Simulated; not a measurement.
**One relaxed cell of K$_{4}$HgAs$_{2}$ at several levels**

A database entry relaxed whole under r2SCAN at zero pressure (R-3m, No. 166):

```
CELL_PARAMETERS angstrom
2.87655 1.66078 9.29704
-2.87655 1.66078 9.29704
0.00000 -3.32156 9.29704
ATOMIC_POSITIONS crystal
K 0.38864 0.38864 0.38864
K 0.61136 0.61136 0.61136
K 0.20737 0.20737 0.20737
K 0.79263 0.79263 0.79263
Hg 0.00000 0.00000 0.00000
As 0.08919 0.08919 0.08919
As 0.91081 0.91081 0.91081
```

Its volume is 38.07 Å³ an atom, +0.4 % against the entry's 37.93, a cell as deposited in COD (1997).

Single points on this cell with plane-wave PAW DFT (r2SCAN 500 eV, hybrids 420 eV; fermi-dirac occupations of width 0.020 eV; no moments): r2SCAN on a 6×6×6 Γ-centred mesh; r2SCAN with spin-orbit coupling on a 4×4×4 Γ-centred mesh; HSE06 on a 4×4×4 Γ-centred mesh; PBE0 on a 4×4×4 Γ-centred mesh.

Task: What does each level give for gap and charges?

Result: The runs give:

| level | gap (eV), or kind | pressure (GPa) | Bader charge of K (e) | Bader charge of Hg (e) | Bader charge of As (e) |
| --- | --- | --- | --- | --- | --- |
| r2SCAN | 1.08 | 0.0 | +0.76 | -0.39 | -1.32 |
| r2SCAN with spin-orbit coupling | 1.07 | -0.1 | +0.76 | -0.42 | -1.31 |
| HSE06 | 1.36 | 0.2 | +0.75 | -0.36 | -1.33 |
| PBE0 | 1.98 | 0.2 | +0.75 | -0.35 | -1.33 |

Under r2SCAN the gap is 1.08 eV, over mesh and band path. HSE06 moves it by +0.28 eV and PBE0 by +0.89 eV; PBE0 keeps its exact exchange at long range, which widens the gap over HSE06's by 0.62 eV on their common mesh. Spin-orbit coupling moves the r2SCAN gap by -0.01 eV.

Caveats: the relaxation kept the start's symmetry; HSE06 is read on its mesh and at the zone's corners, PBE0 on its mesh alone; hybrid pressures are good to a few tenths of a GPa; pressure is positive in compression.

Run times: 5 timed runs behind this (inputs of 7 atoms) took 88 s to 9.5 min of wall time each (median 3.6 min), on 2 threads of Arm Neoverse V2. Launch command: `dft run input.yaml --threads 2 --pin off --max-ram 5632MiB --backend cpu --events-out ev --progress --plain --runs-dir out`. The hosts were shared, so the times are rough. The program was a development build.
